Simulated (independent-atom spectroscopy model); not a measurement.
Cs₂SnBr₆: X-ray fluorescence

Material: Cs₂SnBr₆, density 4.328 g/cm³ (from a DFT-relaxed cell). Simulated primary fluorescence of a thick homogeneous sample (Sherman equation, xraylib cascade cross sections); no secondary enhancement or detector response. Only a fixed set of main lines is modelled (Kα, Kβ; from Sc Lℓ, Lη, Lα, Lβ1-4,6,15, Lγ1-3; from Gd Mα and Mβ, which are rough), and Siegbahn partners within 80 eV are merged at their weighted mean. Lines under 1 keV or 0.3 % are left out.

Conditions: 17.479 keV photons, incidence 60°, take-off 40° from the surface.

```csv
energy (keV),assignment,relative intensity,depth (μm)
4.285,"Cs Lα1,2",0.38,2.6
11.908,"Br Kα1,2",100.0,14
13.290,"Br Kβ1,3",18.0,16
13.469,Br Kβ2,1.4,17
```

The depth is the 1/e sampling depth of each line in this geometry.

Question: How do the shares of the listed intensity compare with the atomic fractions?

Answer: Br: 99.7 % of the intensity, 66.7 % of the atoms; Cs: 0.3 % of the intensity, 22.2 % of the atoms. Excitation, fluorescence yield and absorption in the matrix differ from line to line. No peak is listed for Sn (not excited, outside the range or under the cut).
